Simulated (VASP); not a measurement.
# Si11C12 (a cell with a defect) in VASP: a series of runs, part 2 of 4

VASP 6.6.1. The steps go on from the part before.

### 3 Single point, PBEsol, collinear spin, ferromagnetic start

INCAR reads:

```
SYSTEM = Si11C12
PREC     = Accurate       ! precision mode
ENCUT    = 450            ! plane-wave cutoff, eV
EDIFF    = 1E-5           ! SCF threshold, eV
ISMEAR   = 0              ! smearing method
SIGMA    = 0.03           ! smearing width, eV
LREAL    = Auto         
LASPH    = .True.         ! aspherical terms in the spheres
NELM     = 120            ! most SCF steps
ALGO     = Normal         ! electronic algorithm
ISIF     = 2              ! what is computed and relaxed
LWAVE    = .False.        ! write WAVECAR
LCHARG   = .False.        ! write CHGCAR
ISPIN    = 2              ! spin polarisation
MAGMOM   = 0 0 0 0 0 0 0 0 0 0 0 0.75 0.75 0.75 0 0 0 0 0 0.75 0 0 0 ! initial moments
LORBIT   = 11             ! projections on sites
GGA      = PS             ! functional
NELECT   = 93.0         
KPAR     = 4
```

KPOINTS reads:

```
regular mesh
0
Gamma
  2 3 3
  0 0 0
```

POSCAR reads:

```
Si11C12
1.0
    0.0000000000      6.5370000000      6.5370000000
    4.3580000000      0.0000000000      4.3580000000
    4.3580000000      4.3580000000      0.0000000000
Si C
11 12
Direct
    0.0000000000      0.0000000000      0.5000000000
    0.0000000000      0.5000000000      0.0000000000
    0.0000000000      0.5000000000      0.5000000000
    0.3333330000      0.0000000000      0.0000000000
    0.3333330000      0.0000000000      0.5000000000
    0.3333330000      0.5000000000      0.0000000000
    0.3333330000      0.5000000000      0.5000000000
    0.6666670000      0.0000000000      0.0000000000
    0.6666670000      0.0000000000      0.5000000000
    0.6666670000      0.5000000000      0.0000000000
    0.6666670000      0.5000000000      0.5000000000
    0.0833333333      0.1250000000      0.1250000000
    0.0833333333      0.1250000000      0.6250000000
    0.0833333333      0.6250000000      0.1250000000
    0.0833333333      0.6250000000      0.6250000000
    0.4166663333      0.1250000000      0.1250000000
    0.4166663333      0.1250000000      0.6250000000
    0.4166663333      0.6250000000      0.1250000000
    0.4166663333      0.6250000000      0.6250000000
    0.7500003333      0.1250000000      0.1250000000
    0.7500003333      0.1250000000      0.6250000000
    0.7500003333      0.6250000000      0.1250000000
    0.7500003333      0.6250000000      0.6250000000
```

Potentials or basis: VASP PAW PBE potentials, release 64 (Si, C).

Started as:

```console
cat potpaw_PBE.64/Si/POTCAR potpaw_PBE.64/C/POTCAR > POTCAR
mpirun -np 4 vasp_std > vasp.out
```

OUTCAR:

```text
SYSTEM = Si11C12
   PREC = Accurate
   ENCUT = 450
   EDIFF = 1E-5
   ISMEAR = 0
   LREAL = Auto
   LASPH = .True.
   NELM = 120
   ISIF = 2
   ISPIN = 2
   LORBIT = 11
   GGA = PS
   NELECT = 93.0

 ion  position               nearest neighbor table
   1  0.000  0.000  0.500-  21 1.89  13 1.89  15 1.89  12 1.89   5 3.08   9 3.08   8 3.08  11 3.08
                             4 3.08   7 3.08   3 3.08   2 3.08   3 3.08   2 3.08
   2  0.000  0.500  0.000-  22 1.89  14 1.89  15 1.89  12 1.89   6 3.08  10 3.08   8 3.08  11 3.08
                             7 3.08   4 3.08   3 3.08   3 3.08   1 3.08   1 3.08
   3  0.000  0.500  0.500-  23 1.89  15 1.89  13 1.89  14 1.89   7 3.08  11 3.08  10 3.08   9 3.08
                             6 3.08   5 3.08   2 3.08   1 3.08   1 3.08   2 3.08
   4  0.333  0.000  0.000-  12 1.89  16 1.89  17 1.89  18 1.89   1 3.08   2 3.08   5 3.08   6 3.08
                             5 3.08   7 3.08   6 3.08   7 3.08   9 3.08  10 3.08   8 3.08
   5  0.333  0.000  0.500-  13 1.89  17 1.89  16 1.89  19 1.89   1 3.08   3 3.08   4 3.08   7 3.08
                             4 3.08   6 3.08   6 3.08   7 3.08   8 3.08  11 3.08   9 3.08
   6  0.333  0.500  0.000-  14 1.89  18 1.89  16 1.89  19 1.89   2 3.08   3 3.08   4 3.08   7 3.08
                             5 3.08   7 3.08   4 3.08   5 3.08  11 3.08   8 3.08  10 3.08
   7  0.333  0.500  0.500-  15 1.89  19 1.89  18 1.89  17 1.89   3 3.08   2 3.08   1 3.08   5 3.08
                             6 3.08   4 3.08   6 3.08   4 3.08   5 3.08  10 3.08   9 3.08  11 3.08
   8  0.667  0.000  0.000-  20 1.89  21 1.89  22 1.89  16 1.89   1 3.08   2 3.08   9 3.08   9 3.08
                            11 3.08  10 3.08  10 3.08  11 3.08   5 3.08   6 3.08   4 3.08
   9  0.667  0.000  0.500-  21 1.89  20 1.89  23 1.89  17 1.89   1 3.08   3 3.08  11 3.08   8 3.08
                            10 3.08   8 3.08  10 3.08  11 3.08   7 3.08   4 3.08   5 3.08
  10  0.667  0.500  0.000-  22 1.89  20 1.89  23 1.89  18 1.89   2 3.08   3 3.08  11 3.08   8 3.08
                             9 3.08  11 3.08   8 3.08   9 3.08   7 3.08   4 3.08   6 3.08
  11  0.667  0.500  0.500-  23 1.89  22 1.89  21 1.89  19 1.89   3 3.08   2 3.08   1 3.08   9 3.08
                             8 3.08  10 3.08  10 3.08   8 3.08   9 3.08   5 3.08   6 3.08   7 3.08
  12  0.083  0.125  0.125-   4 1.89   2 1.89   1 1.89
  13  0.083  0.125  0.625-   5 1.89   1 1.89   3 1.89
  14  0.083  0.625  0.125-   6 1.89   2 1.89   3 1.89
  15  0.083  0.625  0.625-   7 1.89   3 1.89   1 1.89   2 1.89
[... 1228 lines left out ...]

  FORCE on cell =-STRESS in cart. coord.  units (eV):
  Direction    XX          YY          ZZ          XY          YZ          ZX
  --------------------------------------------------------------------------------------
  -------------------------------------------------------------------------------------
  Total        7.8993407      7.6802700      7.6802700     -1.3999541      1.1518081     -1.3999571
  in kB       50.9704533     49.5569006     49.5569006     -9.0331960      7.4320354     -9.0332156
  external PRESSURE =      50.0280848 kB  Pullay stress =       0.0000000 kB

 VOLUME and BASIS-vectors are now :
 -----------------------------------------------------------------------------
  energy-cutoff  :      450.00
  volume of cell :      248.30
      direct lattice vectors                 reciprocal lattice vectors
     0.000000000  6.537000000  6.537000000    -0.076487685  0.076487685  0.076487685
     4.358000000  0.000000000  4.358000000     0.114731528 -0.114731528  0.114731528
     4.358000000  4.358000000  0.000000000     0.114731528  0.114731528 -0.114731528

 POSITION                                       TOTAL-FORCE (eV/Angst)
 -----------------------------------------------------------------------------------
      2.17900      2.17900      0.00000         0.030746      0.019343     -0.103148
      2.17900      0.00000      2.17900         0.030746     -0.103148      0.019343
      4.35800      2.17900      2.17900         0.073373     -0.004757     -0.004757
      0.00000      2.17900      2.17900         0.189447     -0.682556     -0.682556
      2.17900      4.35800      2.17900         0.667998     -0.193802     -0.628256
      2.17900      2.17900      4.35800         0.667998     -0.628256     -0.193802
[... 15 lines left out ...]
      3.26850      5.44750      7.62650         0.093772     -0.224797     -0.128776
      5.44750      7.62650      7.62650         0.270159     -0.138986     -0.138986
 -----------------------------------------------------------------------------------
    total drift:                               -0.004168      0.000451      0.000451

  FREE ENERGIE OF THE ION-ELECTRON SYSTEM (eV)
  ---------------------------------------------------
  free  energy   TOTEN  =      -169.3530405683 eV

  energy  without entropy=     -169.3515506193  energy(sigma->0) =     -169.35229559

 total charge

# of ion       s       p       d       tot
------------------------------------------
    1        0.712   0.979   0.000   1.691
    2        0.712   0.979   0.000   1.691
    3        0.712   0.979   0.000   1.691
    4        0.714   0.983   0.000   1.697
    5        0.712   0.983   0.000   1.695
    6        0.712   0.983   0.000   1.695
[... 15 lines left out ...]
   22        0.837   1.710   0.000   2.547
   23        0.837   1.710   0.000   2.547
--------------------------------------------------
tot         18.034  30.586   0.000  48.620

 magnetization (x)

# of ion       s       p       d       tot
------------------------------------------
    1       -0.000  -0.000   0.000  -0.001
    2       -0.000  -0.000   0.000  -0.001
    3       -0.001  -0.002   0.000  -0.002
    4        0.001   0.006   0.000   0.007
    5        0.000   0.001   0.000   0.002
    6        0.000   0.001   0.000   0.002
[... 15 lines left out ...]
   22       -0.000   0.004   0.000   0.004
   23       -0.000   0.002   0.000   0.002
--------------------------------------------------
tot          0.052   0.482   0.000   0.533
```

OSZICAR:

```text
N       E                     dE             d eps       ncg     rms          rms(c)
DAV:   1     0.268776509703E+03    0.26878E+03   -0.39421E+04  1920   0.125E+03
DAV:   2    -0.159955124539E+03   -0.42873E+03   -0.40946E+03  2432   0.231E+02
DAV:   3    -0.187260162295E+03   -0.27305E+02   -0.26949E+02  2296   0.577E+01
DAV:   4    -0.187941950810E+03   -0.68179E+00   -0.67941E+00  2376   0.979E+00
DAV:   5    -0.187961793701E+03   -0.19843E-01   -0.19827E-01  2360   0.162E+00    0.288E+01
DAV:   6    -0.170209311509E+03    0.17752E+02   -0.60586E+01  2180   0.223E+01    0.133E+01
DAV:   7    -0.169490940948E+03    0.71837E+00   -0.58002E+00  2400   0.768E+00    0.574E+00
DAV:   8    -0.169355694158E+03    0.13525E+00   -0.51063E-01  2284   0.276E+00    0.230E+00
DAV:   9    -0.169354053838E+03    0.16403E-02   -0.93025E-02  2232   0.121E+00    0.796E-01
DAV:  10    -0.169352834139E+03    0.12197E-02   -0.16947E-02  2384   0.496E-01    0.298E-01
DAV:  11    -0.169353086379E+03   -0.25224E-03   -0.84102E-03  2336   0.313E-01    0.173E-01
DAV:  12    -0.169353011423E+03    0.74955E-04   -0.14531E-03  2416   0.129E-01    0.104E-01
DAV:  13    -0.169353029146E+03   -0.17722E-04   -0.31061E-04  2224   0.660E-02    0.410E-02
DAV:  14    -0.169353039720E+03   -0.10574E-04   -0.63900E-05  2144   0.311E-02    0.169E-02
DAV:  15    -0.169353040568E+03   -0.84833E-06   -0.67014E-06  1176   0.115E-02
   1 F= -.16935304E+03 E0= -.16935230E+03  d E =-.148995E-02  mag=     1.0378
```

stdout:

```text
POSCAR found type information on POSCAR SiC
 POSCAR found :  2 types and      23 ions
 scaLAPACK will be used
 -----------------------------------------------------------------------------
|                                                                             |
|                                                                             |
|     You enforced a specific xc type in the INCAR file but a different       |
|     I HOPE YOU KNOW WHAT YOU ARE DOING!                                     |
|                                                                             |
 -----------------------------------------------------------------------------

 LDA part: xc-table for (Slater+PW92), standard interpolation
 POSCAR, INCAR and KPOINTS ok, starting setup
 FFT: planning ... GRIDC
 FFT: planning ... GRID_SOFT
 FFT: planning ... GRID
 WAVECAR not read
 entering main loop
 the old and the new charge density differ
 old charge density:    92.00000 new   93.00000
BRMIX: very serious problems
 the old and the new charge density differ
 old charge density:    92.00000 new   93.00000
BRMIX: very serious problems
 the old and the new charge density differ
 old charge density:    92.00000 new   93.00000
BRMIX: very serious problems
 the old and the new charge density differ
 old charge density:    92.00000 new   93.00000
    0.288E+01
```

It took 1.7 min on 4 MPI ranks of Intel Xeon 6975P-C (Granite Rapids), shared host; peak memory 0.53 GiB.

Results:

| Quantity | Value |
| --- | --- |
| Free energy | -169.3530 eV |
| Largest force | 1.786 eV/Å |
| Band gap on the k mesh | none (metal or under the smearing width) |
| Net moment | 1.04 μB per cell |
| Site moments | Si -0.00, +0.01, +0.00, -0.01; C +0.04, +0.08, +0.00, +0.03, +0.02, +0.26 μB |
| Valence electrons inside the program's atomic spheres | Si 1.69, 1.70; C 2.40, 2.54, 2.55, 2.41 |

Forces on the atoms (eV/Å):
```
Si   0.031  0.019 -0.103
Si   0.031 -0.103  0.019
Si   0.073 -0.005 -0.005
Si   0.189 -0.683 -0.683
Si   0.668 -0.194 -0.628
Si   0.668 -0.628 -0.194
Si   0.142 -0.185 -0.185
Si  -0.040  0.910  0.910
Si  -0.824 -0.026  0.855
Si  -0.824  0.855 -0.026
Si  -0.185  0.145  0.145
C    0.824  0.874  0.874
C   -0.894 -0.809  0.870
C   -0.894  0.870 -0.809
C   -0.027  0.024  0.024
C   -0.281  0.232  0.232
C    0.024  0.063  0.043
C    0.024  0.043  0.063
C   -0.194  0.119  0.119
C    1.030 -1.031 -1.031
C    0.094 -0.129 -0.225
C    0.094 -0.225 -0.129
C    0.270 -0.139 -0.139
```

Levels at points of the mesh, in eV from the Fermi level:
Spin up:
```
           k point  band 43  band 44  band 45  band 46  band 47  band 48  band 49  band 50  band 51  band 52
(0.00, 0.00, 0.00)    -1.39    -1.10    -1.09    -0.21     0.47     0.56     0.68     1.64     1.68     2.47
(0.50, 0.00, 0.00)    -1.62    -1.18    -1.16    -0.86     0.49     0.50     0.68     0.69     1.67     2.46
```
Spin down:
```tsv
k point	band 42	band 43	band 44	band 45	band 46	band 47	band 48	band 49	band 50	band 51
(0.00, 0.00, 0.00)	-1.61	-1.25	-1.02	-1.00	0.43	0.70	0.74	0.76	1.67	1.73
(0.50, 0.00, 0.00)	-1.70	-1.58	-1.08	-1.06	-0.07	0.68	0.71	0.72	0.80	1.70
```

Caveat: the k mesh is coarse (spacing up to 0.42 Å⁻¹), so the values aren't converged; the cell is charged against a uniform background, so pressure and absolute levels hang on convention; the cutoff is under 1.25 times the usual one of these potentials, so pressure, stress and relaxed cells hold a basis-set (Pulay) error; the PAW data sets were made with another functional, which shifts forces and pressure a little.

(Part 2 of 4 ends here.)
